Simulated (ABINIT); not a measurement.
# MoW (Cmmm) in ABINIT: notebook

Aim: see how the results for MoW move with the level of theory and the settings. Levels: PBEsol, PBE. Tasks: single point.

Everything below comes from runs of ABINIT 10.8.3 (patched build). Logs are shortened: lines on timing, memory, paths and dates and some standing lists are left out, and cuts for length are marked. The log counts tension as positive stress, the text compression.

**1. Starting point**

Symmetry: Cmmm, No. 65, orthorhombic system. Conventional cell: a = 3.159 Å, b = 4.469 Å, c = 4.487 Å, α = 90.00°, β = 90.00°, γ = 90.00°. W (site symmetry mmm) is surrounded by 4 W at 2.74 Å and 4 Mo at 2.74 Å. Mo (site symmetry mmm) is surrounded by 4 Mo at 2.74 Å and 4 W at 2.74 Å.

The cell comes from a database or a generator and needn't be the stable form of this composition.

**2. Single point, PBEsol (atoms moved at random, drawn with an rms of 0.05 Å)**

run.abi

```
pp_dirpath "./"
pseudos "W.upf, Mo.upf"

acell 3*1.0
rprim
     2.9844117764    -4.2222139275     0.0000000000
     2.9844117764     4.2222139275     0.0000000000
     0.0000000000     0.0000000000     8.4784339680
ntypat 2
znucl 74 42
natom 2
typat 1 2
xred
     0.5076080000     0.5171170000     0.5063680000
     0.0071070000     0.0034450000     0.0114050000
chkprim 0
chksymtnons 0
tolsym 1.0e-6

ecut 1088.455450 eV

kptopt 1
ngkpt 10 10 6
nshiftk 1
shiftk 0.0 0.0 0.0

ixc -116133

nband 18
occopt 3
tsmear 0.05 eV

nstep 100
tolvrs 1.0e-10

iomode 3
prtwf 0
prteig 0
prtebands 0
enunit 2
prtden 1
prtvha 1
prtvclmb 1
prtpot 1
prtelf 1
```

Potentials or basis: PseudoDojo NC SR PBEsol v0.4.1 standard.

Launch:

```console
> abinit run.abi > log 2>&1
```

run.abo:

```text
.Version 10.8.3 of ABINIT
 Symmetries : space group P1 (#  1); Bravais aP (primitive triclinic)
================================================================================
 Values of the parameters that define the memory need of the present run
     intxc =       0    ionmov =       0      iscf =       7    lmnmax =       8
     lnmax =       8     mgfft =      50  mpssoang =       4    mqgrid =    3001
     natom =       2  nloc_mem =       1    nspden =       1   nspinor =       1
    nsppol =       1      nsym =       1    n1xccc =    2501    ntypat =       2
    occopt =       3   xclevel =       2
       mpw =        2608          nfft =       45000          nkpt =         304
================================================================================
================================================================================

--------------------------------------------------------------------------------
------------- Echo of variables that govern the present computation ------------
--------------------------------------------------------------------------------
 -outvars: echo values of preprocessed input variables --------
            acell      1.0000000000E+00  1.0000000000E+00  1.0000000000E+00 Bohr
              amu      1.83850000E+02  9.59400000E+01
          chkprim           0
      chksymtnons           0
             ecut      4.00000000E+01 Hartree
           enunit           2
                       outvar_i_n : Printing only first  50 k-points.
              ixc     -116133
                       outvar_i_n : Printing only first  50 k-points.
         kptrlatt       10    0    0      0   10    0      0    0    6
          kptrlen      5.08706038E+01
            natom           2
            nband          18
            ngfft          30      30      50
             nkpt         304
            nstep         100
             nsym           1
           ntypat           2
                       prtocc : prtvol=0, do not print more k-points.
           occopt           3
        prtebands           0
           prteig           0
           prtelf           1
           prtpot           1
         prtvclmb           1
           prtvha           1
            prtwf           0
            rprim      2.9844117764E+00 -4.2222139275E+00  0.0000000000E+00
                       2.9844117764E+00  4.2222139275E+00  0.0000000000E+00
                       0.0000000000E+00  0.0000000000E+00  8.4784339680E+00
          spgroup           1
           tolsym      1.00000000E-06
           tolvrs      1.00000000E-10
           tsmear      1.83746611E-03 Hartree
            typat      1  2
                       outvars : Printing only first  50 k-points.
           xangst      1.6183304637E+00  2.1245952885E-02  2.2718676493E+00
                       1.6664591039E-02 -8.1820043606E-03  5.1169604992E-02
            xcart      3.0582013576E+00  4.0149032237E-02  4.2932076515E+00
                       3.1491513065E-02 -1.5461747403E-02  9.6696539405E-02
             xred      5.0760800000E-01  5.1711700000E-01  5.0636800000E-01
                       7.1070000000E-03  3.4450000000E-03  1.1405000000E-02
            znucl       74.00000   42.00000

================================================================================

 chkinp: Checking input parameters for consistency.

================================================================================
== DATASET  1 ==================================================================

--- !DatasetInfo
iteration_state: {dtset: 1, }
dimensions: {natom: 2, nkpt: 304, mband: 18, nsppol: 1, nspinor: 1, nspden: 1, mpw: 2608, }
cutoff_energies: {ecut:  40.0, pawecutdg:  -1.0, }
electrons: {nelect:   2.80000000E+01, charge:   0.00000000E+00, occopt:   3.00000000E+00, tsmear:   1.83746611E-03, }
meta: {optdriver: 0, ionmov: 0, optcell: 0, iscf: 7, paral_kgb: 0, }
...

 Real(R)+Recip(G) space primitive vectors, cartesian coordinates (Bohr,Bohr^-1):
 R(1)=  2.9844118 -4.2222139  0.0000000  G(1)=  0.1675372 -0.1184213  0.0000000
 R(2)=  2.9844118  4.2222139  0.0000000  G(2)=  0.1675372  0.1184213  0.0000000
 R(3)=  0.0000000  0.0000000  8.4784340  G(3)=  0.0000000  0.0000000  0.1179463
 Unit cell volume ucvol=  2.1367052E+02 bohr^3
 Angles (23,13,12)=  9.00000000E+01  9.00000000E+01  1.09491928E+02 degrees

 getcut: wavevector=  0.0000  0.0000  0.0000  ngfft=  30  30  50
         ecut(hartree)=     40.000   => boxcut(ratio)=   2.03796

--- Pseudopotential description ------------------------------------------------
- pspini: atom type   1  psp file is ./W.upf
12 -116133 3 -1 1396                          pspcod,pspxc,lmax,lloc,mmax
     nproj     2     2     2     2

- pspini: atom type   2  psp file is ./Mo.upf
12 -116133 2 -1 1640                          pspcod,pspxc,lmax,lloc,mmax
     nproj     2     2     2     0

   7.68979626E+02                                ecore*ucvol(ha*bohr**3)
--------------------------------------------------------------------------------

================================================================================

--- !BeginCycle
iteration_state: {dtset: 1, }
solver: {iscf: 7, nstep: 100, nline: 4, wfoptalg: 0, }
tolerances: {tolvrs: 1.00E-10, }
...

     iter   Etot(hartree)      deltaE(h)  residm     vres2
 ETOT  1  -145.88007745881    -1.459E+02 4.542E-01 1.269E+03
 ETOT  2  -144.70701944317     1.173E+00 1.854E-01 1.179E+04
 ETOT  3  -146.09831874771    -1.391E+00 6.962E-02 6.142E+01
 ETOT  4  -146.10597255107    -7.654E-03 6.842E-02 6.668E+00
 ETOT  5  -146.10682788942    -8.553E-04 5.824E-03 1.253E-01
 ETOT  6  -146.10684504118    -1.715E-05 1.009E-02 1.773E-03
 ETOT  7  -146.10684547903    -4.378E-07 7.086E-03 4.550E-05
 ETOT  8  -146.10684550682    -2.779E-08 5.908E-03 3.473E-06
 ETOT  9  -146.10684551036    -3.540E-09 4.149E-03 3.208E-08
 ETOT 10  -146.10684551085    -4.901E-10 3.505E-03 1.626E-09
 ETOT 11  -146.10684551093    -7.887E-11 2.995E-03 1.291E-10
 ETOT 12  -146.10684551094    -1.324E-11 4.933E-03 2.790E-12

 At SCF step   12       vres2   =  2.79E-12 < tolvrs=  1.00E-10 =>converged.

 Compute ELF
--------------------------------------------------------------------------------

 Compute kinetic energy density

 Compute gradient of the electron density
 Electron Localization Function (ELF) [min:0;max:1]
)     Maximum=    8.5101E-01  at reduced coord.    0.1333    0.1000    0.9200
)     Minimum=    2.7355E-06  at reduced coord.    0.0000    0.0000    0.0200
   Integrated=    8.1146E+01

--------------------------------------------------------------------------------
 End of ELF section

 Cartesian components of stress tensor (hartree/bohr^3)
  sigma(1 1)=  1.49648572E-04  sigma(3 2)=  3.21500043E-06
  sigma(2 2)=  1.84761151E-04  sigma(3 1)=  1.30314308E-06
  sigma(3 3)=  2.10228996E-04  sigma(2 1)= -1.87518566E-09

--- !ResultsGS
iteration_state: {dtset: 1, }
comment   : Summary of ground state results
lattice_vectors:
- [  2.9844118,  -4.2222139,   0.0000000, ]
- [  2.9844118,   4.2222139,   0.0000000, ]
- [  0.0000000,   0.0000000,   8.4784340, ]
lattice_lengths: [   5.17047,    5.17047,    8.47843, ]
lattice_angles: [ 90.000,  90.000, 109.492, ] # degrees, (23, 13, 12)
lattice_volume:   2.1367052E+02
convergence: {deltae: -1.324E-11, res2:  2.790E-12, residm:  4.933E-03, diffor: null, }
etotal    :  -1.46106846E+02
entropy   :   0.00000000E+00
fermie    :   6.68853055E-01
cartesian_stress_tensor: # hartree/bohr^3
- [  1.49648572E-04,  -1.87518566E-09,   1.30314308E-06, ]
- [ -1.87518566E-09,   1.84761151E-04,   3.21500043E-06, ]
- [  1.30314308E-06,   3.21500043E-06,   2.10228996E-04, ]
pressure_GPa:  -5.3413E+00
xred      :
- [  5.0761E-01,   5.1712E-01,   5.0637E-01,  W]
- [  7.1070E-03,   3.4450E-03,   1.1405E-02, Mo]
cartesian_forces: # hartree/bohr
- [ -1.96041290E-03,  -3.77283528E-03,   6.14913141E-03, ]
- [  1.96041290E-03,   3.77283528E-03,  -6.14913141E-03, ]
force_length_stats: {min:   7.47591613E-03, max:   7.47591613E-03, mean:   7.47591613E-03, }
...

 Integrated electronic density in atomic spheres:
 ------------------------------------------------
 Atom  Sphere_radius  Integrated_density
    1        2.00000         10.15448915
    2        2.00000         10.51131792
================================================================================

 ----iterations are completed or convergence reached----

 Mean square residual over all n,k,spin=   47.080E-07; max=  49.327E-04
 reduced coordinates (array xred) for    2 atoms
       0.507608000000      0.517117000000      0.506368000000
       0.007107000000      0.003445000000      0.011405000000
 rms dE/dt=  3.3136E-02; max dE/dt=  5.2135E-02; dE/dt below (all hartree)
    1      -0.010079016524      0.021780419866     -0.052135156625
    2       0.010079060095     -0.021780374162      0.052134852683

 cartesian coordinates (angstrom) at end:
    1      1.61833046368155     0.02124595288500     2.27186764931128
    2      0.01666459103932    -0.00818200436059     0.05116960499162

 cartesian forces (hartree/bohr) at end:
    1     -0.00196041290232    -0.00377283527910     0.00614913141399
    2      0.00196041290232     0.00377283527910    -0.00614913141399
 frms,max,avg= 4.3162222E-03 6.1491314E-03  -7.479E-09 -1.263E-10  1.792E-08 h/b

 cartesian forces (eV/Angstrom) at end:
    1     -0.10080848461269    -0.19400699043066     0.31620105070550
    2      0.10080848461269     0.19400699043066    -0.31620105070550
 frms,max,avg= 2.2194907E-01 3.1620105E-01  -3.846E-07 -6.494E-09  9.217E-07 e/A
 length scales=  1.000000000000  1.000000000000  1.000000000000 bohr
              =  0.529177210544  0.529177210544  0.529177210544 angstroms
 Fermi (or HOMO) energy (hartree) =   0.66885   Average Vxc (hartree)=  -0.51210
 Eigenvalues (hartree) for nkpt= 304  k points:
 kpt#   1, nband= 18, wtk=  0.00167, kpt=  0.0000  0.0000  0.0000 (reduced coord)
  -2.05539   -1.57796   -0.74652   -0.72615   -0.71791   -0.62176   -0.60902   -0.60241
   0.35071    0.46054    0.54032    0.61857    0.61890    0.62154    0.70748    0.72591
   0.73179    0.74894
      occupation numbers for kpt#   1
   2.00000    2.00000    2.00000    2.00000    2.00000    2.00000    2.00000    2.00000
   2.00000    2.00000    2.00000    2.00000    2.00000    2.00000    0.00000    0.00000
   0.00000    0.00000
 prteigrs : prtvol=0 or 1, do not print more k-points.

 Fermi (or HOMO) energy (eV) =  18.20042   Average Vxc (eV)= -13.93490
 Eigenvalues (   eV  ) for nkpt= 304  k points:
 kpt#   1, nband= 18, wtk=  0.00167, kpt=  0.0000  0.0000  0.0000 (reduced coord)
 -55.92990  -42.93838  -20.31375  -19.75947  -19.53530  -16.91896  -16.57226  -16.39239
   9.54337   12.53197   14.70294   16.83216   16.84108   16.91291   19.25144   19.75310
  19.91315   20.37975
 prteigrs : prtvol=0 or 1, do not print more k-points.

--- !EnergyTerms
iteration_state     : {dtset: 1, }
comment             : Components of total free energy in Hartree
kinetic             :  4.24806215880616E+01
hartree             :  1.69502059565881E+01
xc                  : -2.67066794538823E+01
Ewald energy        : -1.19301265306418E+02
psp_core            :  3.59890362481426E+00
local_psp           : -8.43579074501395E+01
non_local_psp       :  2.12296993370470E+01
internal            : -1.46106421703929E+02
'-kT*entropy'       : -4.23807013507086E-04
total_energy        : -1.46106845510943E+02
total_energy_eV     : -3.97576980638014E+03
band_energy         : -8.80511084466283E+00
...

 Cartesian components of stress tensor (hartree/bohr^3)
  sigma(1 1)=  1.49648572E-04  sigma(3 2)=  3.21500043E-06
  sigma(2 2)=  1.84761151E-04  sigma(3 1)=  1.30314308E-06
  sigma(3 3)=  2.10228996E-04  sigma(2 1)= -1.87518566E-09

-Cartesian components of stress tensor (GPa)         [Pressure= -5.3413E+00 GPa]
- sigma(1 1)=  4.40281301E+00  sigma(3 2)=  9.45885782E-02
- sigma(2 2)=  5.43586073E+00  sigma(3 1)=  3.83397931E-02
- sigma(3 3)=  6.18515061E+00  sigma(2 1)= -5.51698669E-05

== END DATASET(S) ==============================================================
================================================================================

 -outvars: echo values of variables after computation  --------
            acell      1.0000000000E+00  1.0000000000E+00  1.0000000000E+00 Bohr
           etotal     -1.4610684551E+02
            fcart     -1.9604129023E-03 -3.7728352791E-03  6.1491314140E-03
                       1.9604129023E-03  3.7728352791E-03 -6.1491314140E-03
            rprim      2.9844117764E+00 -4.2222139275E+00  0.0000000000E+00
                       2.9844117764E+00  4.2222139275E+00  0.0000000000E+00
                       0.0000000000E+00  0.0000000000E+00  8.4784339680E+00
           strten      1.4964857248E-04  1.8476115101E-04  2.1022899629E-04
                       3.2150004254E-06  1.3031430811E-06 -1.8751856614E-09
           xangst      1.6183304637E+00  2.1245952885E-02  2.2718676493E+00
                       1.6664591039E-02 -8.1820043606E-03  5.1169604992E-02
             xred      5.0760800000E-01  5.1711700000E-01  5.0636800000E-01
                       7.1070000000E-03  3.4450000000E-03  1.1405000000E-02
 Calculation completed.
```

Run time: 6.6 min. Hardware: 1 thread of Intel Xeon 6975P-C (Granite Rapids), shared host; peak memory 0.27 GiB.

Results:

```yaml
Free_energy: -3975.7698 eV
Pressure: -5.3 GPa
Largest_force: 0.384 eV/Å
Band_gap_on_the_k_mesh: none (metal or under the smearing width)
Valence_electrons_inside_the_program's_atomic_spheres: W 10.15; Mo 10.51
```

Forces in eV/Å, atoms in the order of the input:
```
W   -0.101 -0.194  0.316
Mo   0.101  0.194 -0.316
```

Spin-orbit coupling is left out, which matters for the levels of W.

**3. Single point, PBEsol**

run.abi

```
# Pseudopotentials
pp_dirpath "./"
pseudos "W.upf, Mo.upf"

# Structure
acell 3*1.0
rprim
     2.9844117764    -4.2222139275     0.0000000000
     2.9844117764     4.2222139275     0.0000000000
     0.0000000000     0.0000000000     8.4784339680
ntypat 2
znucl 74 42
natom 2
typat 1 2
xcart
     1.5792827000     0.0000000000     2.2432970200
     0.0000000000     0.0000000000     0.0000000000 Angstrom
chkprim 0
chksymtnons 0
tolsym 1.0e-6

# Plane-wave basis
ecut 1088.455450 eV

# k points
kptopt 1
ngkpt 10 10 6
nshiftk 1
shiftk 0.0 0.0 0.0

# Exchange and correlation
ixc -116133

# Bands and occupations
nband 18
occopt 3
tsmear 0.05 eV

# SCF cycle
nstep 100
tolvrs 1.0e-10

# Output
iomode 3
prtwf 0
prtden 0
prteig 0
prtebands 0
enunit 1
```

Potentials or basis: PseudoDojo NC SR PBEsol v0.4.1 standard.

Launch:

```console
> abinit run.abi > log 2>&1
```

Wall time 4.1 min (1 thread of Intel Xeon Platinum 8259CL at 2.50GHz (Skylake/Cascade Lake), shared host); peak memory 0.15 GiB.

The run converged. Its results:

```
Free energy                                           : -3975.7774 eV
Pressure                                              : -5.5 GPa
Band gap on the k mesh                                : none (metal or under the smearing width)
Valence electrons inside the program's atomic spheres : W 10.15; Mo 10.50
```

Stress tensor (GPa, compression positive):
```
-4.50  0.00  0.00
 0.00 -5.49  0.00
 0.00  0.00 -6.40
```

Levels at points of the mesh, in eV from the Fermi level:
| k point | band 11 | band 12 | band 13 | band 14 | band 15 | band 16 | band 17 | band 18 |
| --- | --- | --- | --- | --- | --- | --- | --- | --- |
| (0.00, 0.00, 0.00) | -3.50 | -1.37 | -1.36 | -1.29 | 1.05 | 1.55 | 1.71 | 2.38 |
| (0.50, 0.00, 0.00) | -3.18 | -3.10 | -2.09 | -1.92 | 1.18 | 1.89 | 2.35 | 3.13 |
| (0.50, 0.50, 0.00) | -5.59 | -3.47 | 1.10 | 1.78 | 2.57 | 4.14 | 4.45 | 4.48 |
| (0.00, 0.00, 0.50) | -2.57 | -2.55 | -1.85 | -1.71 | 0.94 | 1.01 | 1.64 | 1.68 |
| (0.50, 0.00, 0.50) | -3.54 | -3.49 | 0.92 | 1.26 | 1.56 | 1.91 | 2.57 | 2.97 |
| (0.50, 0.50, 0.50) | -3.57 | -3.50 | -0.91 | -0.57 | 0.12 | 0.25 | 4.24 | 5.68 |

The run has no spin-orbit coupling, so splittings on W are missing.

(Continued in part 2 of 2.)
